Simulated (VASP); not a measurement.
# LaH3 (Fm-3m) in VASP: a series of runs

The runs below take LaH3 through single point, with LDA.

All numbers are computed with VASP 6.6.1; they aren't measurements. Logs are shortened: lines on timing, memory, paths and dates and some standing lists are left out, and cuts for length are marked.

### 1 Starting point

Symmetry: Fm-3m, No. 225, cubic system. Conventional cell: a = 5.573 Å, b = 5.573 Å, c = 5.573 Å, α = 90.00°, β = 90.00°, γ = 90.00°. La (site symmetry m-3m) has 8 H at 2.41 Å as nearest neighbours. Around H (site symmetry -43m) lie 4 La at 2.41 Å and 4 H at 2.41 Å. H (site symmetry m-3m) has 8 H at 2.41 Å as nearest neighbours.

The cell comes from a database or a generator and needn't be the stable form of this composition.

### 2 Single point, LDA

INCAR

```
PREC = Accurate
ENCUT = 450
EDIFF = 0.001
ISMEAR = 0
SIGMA = 0.05
LREAL = F
LASPH = T
NELM = 100
ALGO = Normal
ISIF = 2
LWAVE = F
LCHARG = F
GGA = CA
NBANDS = 15
ADDGRID = F
```

KPOINTS

```
regular mesh
0
Gamma
  4 4 4
```

POSCAR

```
LaH3
1.0
    0.0000000000      2.7864794500      2.7864794500
    2.7864794500      0.0000000000      2.7864794500
    2.7864794500      2.7864794500      0.0000000000
La H
1 3
Direct
    0.0010720000     -0.0024160000     -0.0049440000
    0.2532360000      0.2274950000      0.2357170000
    0.7573300000      0.7385030000      0.7643790000
    0.4948670000      0.5128930000      0.4979460000
```

Potentials or basis: VASP PAW LDA potentials, release 64 (La, H).

Command:

```sh
$ cat potpaw_LDA.64/La/POTCAR potpaw_LDA.64/H/POTCAR > POTCAR
$ mpirun -np 1 vasp_std > vasp.out
```

OUTCAR:

```text
PREC = Accurate
   ENCUT = 450
   EDIFF = 0.001
   ISMEAR = 0
   LREAL = F
   LASPH = T
   NELM = 100
   ISIF = 2
   GGA = CA

 Found     36 irreducible k-points:

 Following reciprocal coordinates:
            Coordinates               Weight
  0.000000  0.000000  0.000000      1.000000
  0.250000  0.000000  0.000000      2.000000
  0.000000  0.250000  0.000000      2.000000
  0.000000  0.000000  0.250000      2.000000
  0.250000  0.250000  0.250000      2.000000
  0.500000  0.000000  0.000000      1.000000
   k-points           NKPTS =     36   k-points in BZ     NKDIM =     36   number of bands    NBANDS=     15
   number of dos      NEDOS =    301   number of ions     NIONS =      4
   total plane-waves  NPLWV =  21952
   dimension x,y,z NGX =    28 NGY =   28 NGZ =   28
   dimension x,y,z NGXF=    56 NGYF=   56 NGZF=   56
   ions per type =               1   3
   NGX,Y,Z   is equivalent  to a cutoff of  11.81, 11.81, 11.81 a.u.
   NGXF,Y,Z  is equivalent  to a cutoff of  23.62, 23.62, 23.62 a.u.
 SYSTEM =  unknown system
   PREC   = accura    normal or accurate (medium, high low for compatibility)
   ISTART =      0    job   : 0-new  1-cont  2-samecut
   ICHARG =      2    charge: 1-file 2-atom 10-const
   ISPIN  =      1    spin polarized calculation?
   LNONCOLLINEAR =      F non collinear calculations
   LSORBIT =      F    spin-orbit coupling
   LASPH  =      T    aspherical Exc in radial PAW
   ENCUT  =  450.0 eV  33.07 Ry    5.75 a.u.   6.82  6.82  6.82*2*pi/ulx,y,z
   NELM   =    100;   NELMIN=  2; NELMDL= -5     # of ELM steps
   EDIFF  = 0.1E-02   stopping-criterion for ELM
   LREAL  =      F    real-space projection
   EDIFFG = 0.1E-01   stopping-criterion for IOM
   NSW    =      0    number of steps for IOM
   IBRION =     -1    ionic relax: 0-MD 1-quasi-New 2-CG
   NFREE  =      0    steps in history (QN), initial steepest desc. (CG)
   ISIF   =      2    stress and relaxation
   ISYM   =      2    0-nonsym 1-usesym 2-fastsym
   POTIM  = 0.5000    time-step for ionic-motion
   TEBEG  =    0.0;   TEEND  =   0.0 temperature during run
   PSTRESS=    0.0 pullay stress
   NELECT =      14.0000    total number of electrons
   NUPDOWN=      -1.0000    fix difference up-down
   EMIN   =  10.00;   EMAX   =-10.00  energy-range for DOS
   EFERMI =   0.00;   METHOD = LEGACY
   ISMEAR =     0;   SIGMA  =   0.05  broadening in eV -4-tet -1-fermi 0-gaus
   EFERMI_NEDOS =   21; number of points for ismear=-14 and -15
   IALGO  =     38    algorithm
   IMIX   =      4    mixing-type and parameters
     AMIX     =   0.40;   BMIX     =  1.00
     AMIX_MAG =   1.60;   BMIX_MAG =  1.00
  volume/ion in A,a.u.               =      10.82        73.00
  Fermi-wavevector in a.u.,A,eV,Ry     =   1.123876  2.123817 17.185477  1.263097
  Thomas-Fermi vector in A             =   2.260545
   LORBIT       =      0    0 simple, 1 ext, 2 COOP (PROOUT), +10 PAW based schemes
   GGA     = CA    functional components
   LHFCALC =     F    Hartree Fock is set to
   AEXX    =    0.0000 exact exchange contribution
   IVDW    =     0    specifies the selected vdW correction
   LEPSILON=     F    determine dielectric tensor
   LRPA    =     F    only Hartree local field effects (RPA)
 non-spin polarized calculation
 Gauss-broadening in eV      SIGMA  =   0.05
  energy-cutoff  :      450.00
  volume of cell :       43.27
 maximum number of plane-waves:       960
   NGX = 13   NGY = 13   NGZ = 13

 number of electron      14.0000000 magnetization

 Free energy of the ion-electron system (eV)
  ---------------------------------------------------
  ext. energy  EPLUGINS =         0.00000000
  ---------------------------------------------------
  free energy    TOTEN  =       -18.50616367 eV

  energy without entropy =      -18.50454945  energy(sigma->0) =      -18.50535656

 E-fermi :   7.5998     XC(G=0): -10.2927

 val. band max:        6.3921306476   @ k =   0.2500   0.2500   0.2500
 cond. band min:       7.6239993603   @ k =   0.0000   0.5000   0.0000
 fundamental gap:      1.2318687127
 Fermi energy:         7.5997944629

 k-point     1 :       0.0000    0.0000    0.0000
  band No.  band energies     occupation
      1     -25.6646      2.00000
      2      -8.9496      2.00000
      3      -8.9481      2.00000
      4      -8.9420      2.00000
      5      -0.4500      2.00000
      6       4.6729      2.00000
      7       7.6268      0.44542
      8       7.8250      0.00000
      9       7.8355      0.00000
     10       8.3462      0.00000
     11       8.6736      0.00000
     12       8.6765      0.00000
     13       8.6822      0.00000
     14       9.2505      0.00000
     15       9.2596      0.00000

 k-point     2 :       0.2500    0.0000    0.0000
  band No.  band energies     occupation
      1     -25.6001      2.00000
      2      -9.5884      2.00000
      3      -9.0142      2.00000
      4      -9.0098      2.00000
      5       0.8058      2.00000
      6       3.5182      2.00000
      7       6.2593      2.00000
      8       7.9429      0.00000
      9       7.9608      0.00000
     10       8.6542      0.00000
     11       8.6613      0.00000
     12       8.9955      0.00000
     13       9.2131      0.00000
     14       9.2189      0.00000
     15       9.2622      0.00000

 k-point     3 :       0.0000    0.2500    0.0000
  band No.  band energies     occupation
      1     -25.6003      2.00000
      2      -9.5863      2.00000
      3      -9.0139      2.00000
      4      -9.0089      2.00000
      5       0.7908      2.00000
      6       3.5363      2.00000
      7       6.2377      2.00000
      8       7.9381      0.00000
      9       7.9585      0.00000
     10       8.6576      0.00000
     11       8.6636      0.00000
     12       8.9977      0.00000
     13       9.2114      0.00000
     14       9.2179      0.00000
     15       9.2629      0.00000

 k-point     4 :       0.0000    0.0000    0.2500
  band No.  band energies     occupation
      1     -25.6006      2.00000
      2      -9.5808      2.00000
      3      -9.0128      2.00000
      4      -9.0081      2.00000
      5       0.7616      2.00000
      6       3.5698      2.00000
      7       6.1897      2.00000
      8       7.9314      0.00000
      9       7.9479      0.00000
     10       8.6606      0.00000
     11       8.6654      0.00000
     12       9.0075      0.00000
     13       9.2083      0.00000
     14       9.2139      0.00000
     15       9.2658      0.00000

 k-point     5 :       0.2500    0.2500    0.2500
  band No.  band energies     occupation
      1     -25.5991      2.00000
      2      -9.6037      2.00000
      3      -9.0151      2.00000
      4      -9.0142      2.00000
      5       0.8948      2.00000
      6       3.4185      2.00000
      7       6.3921      2.00000
      8       7.9757      0.00000
      9       7.9838      0.00000
     10       8.6491      0.00000
     11       8.6521      0.00000
     12       8.9576      0.00000
     13       9.2274      0.00000
     14       9.2293      0.00000
     15       9.2521      0.00000

 k-point     6 :       0.5000    0.0000    0.0000
  band No.  band energies     occupation
      1     -25.5343      2.00000
      2     -10.1355      2.00000
      3      -9.0775      2.00000
      4      -9.0744      2.00000
      5       1.5609      2.00000
      6       3.6093      2.00000
      7       5.4815      2.00000
      8       7.6320      0.36272
      9       7.6740      0.03576
     10       8.7471      0.00000
     11       8.7514      0.00000
     12       9.1451      0.00000
     13       9.1497      0.00000
     14       9.1560      0.00000
     15       9.2694      0.00000

 [... further k-points ...]

------------------------ aborting loop because EDIFF is reached ----------------------------------------

  FORCE on cell =-STRESS in cart. coord.  units (eV):
  Direction    XX          YY          ZZ          XY          YZ          ZX
  --------------------------------------------------------------------------------------
  -------------------------------------------------------------------------------------
  Total       -1.0059549     -1.0124643     -1.0286401      0.1303607      0.1827602      0.1737722
  in kB      -37.2470212    -37.4880436    -38.0869759      4.8268042      6.7669784      6.4341834
  external PRESSURE =     -37.6073469 kB  Pullay stress =       0.0000000 kB

 VOLUME and BASIS-vectors are now :
 -----------------------------------------------------------------------------
  energy-cutoff  :      450.00
  volume of cell :       43.27
      direct lattice vectors                 reciprocal lattice vectors
     0.000000000  2.786479450  2.786479450    -0.179437892  0.179437892  0.179437892
     2.786479450  0.000000000  2.786479450     0.179437892 -0.179437892  0.179437892
     2.786479450  2.786479450  0.000000000     0.179437892  0.179437892 -0.179437892

 POSITION                                       TOTAL-FORCE (eV/Angst)
 -----------------------------------------------------------------------------------
      5.55245      2.77569      2.78273        -0.150108      0.067314     -0.125120
      1.29073      1.36246      1.33955         0.280993      0.091494      0.171443
      4.18775      4.24021      4.16811        -0.061472     -0.208647      0.010526
      2.81668      2.76645      2.80810        -0.069413      0.049839     -0.056849
 -----------------------------------------------------------------------------------
    total drift:                                0.000552     -0.000454      0.000465

  FREE ENERGIE OF THE ION-ELECTRON SYSTEM (eV)
  ---------------------------------------------------
  free  energy   TOTEN  =       -18.5061636747 eV

  energy  without entropy=      -18.5045494490  energy(sigma->0) =      -18.50535656
```

It took 13 s on 1 thread of Intel Xeon Platinum 8488C (Sapphire Rapids), shared host; peak memory 0.15 GiB.

These settings aren't checked as converged: the numbers below hold their error.

What came out:

* Free energy: -18.5062 eV
* Pressure: -3.8 GPa
* Largest force: 0.342 eV/Å
* Band gap on the k mesh: none (metal or under the smearing width)

Caveat: the k mesh is coarse (spacing up to 0.49 Å⁻¹), so the values aren't converged.

### 3 Single point, LDA

INCAR, as its differences from that of step 2:

```diff
@@ -2,3 +2,3 @@
 ENCUT = 450
-EDIFF = 0.001
+EDIFF = 1E-4
 ISMEAR = 0
```

KPOINTS is that of step 2.

POSCAR

```
LaH3
1.0
    0.0000000000      2.7864794500      2.7864794500
    2.7864794500      0.0000000000      2.7864794500
    2.7864794500      2.7864794500      0.0000000000
La H
1 3
Direct
    0.0000000000      0.0000000000      0.0000000000
    0.2500000000      0.2500000000      0.2500000000
    0.7500000000      0.7500000000      0.7500000000
    0.5000000000      0.5000000000      0.5000000000
```

Potentials or basis: VASP PAW LDA potentials, release 64 (La, H).

Command:

```sh
$ cat potpaw_LDA.64/La/POTCAR potpaw_LDA.64/H/POTCAR > POTCAR
$ mpirun -np 1 vasp_std > vasp.out
```

Wall time 7 s (1 thread of Intel Xeon Platinum 8488C (Sapphire Rapids), shared host); peak memory 0.14 GiB.

These settings aren't checked as converged: the numbers below hold their error.

What came out:

- Free energy: -18.5339 eV
- Pressure: -4.7 GPa
- Band gap on the k mesh: none (metal or under the smearing width)

Caveat: the k mesh is coarse (spacing up to 0.49 Å⁻¹), so the values aren't converged.

### 4 The reference run

An earlier run on the cell as given: functional PBE; potentials or basis VASP PAW PBE potentials, release 64 (La, H); cutoff 520 eV; k mesh 8 × 8 × 8; occupations fermi-dirac, width 0.05 eV; no spin polarisation.

- Pressure: -0.4 GPa
- Band gap on the k mesh: none (metal or under the smearing width)
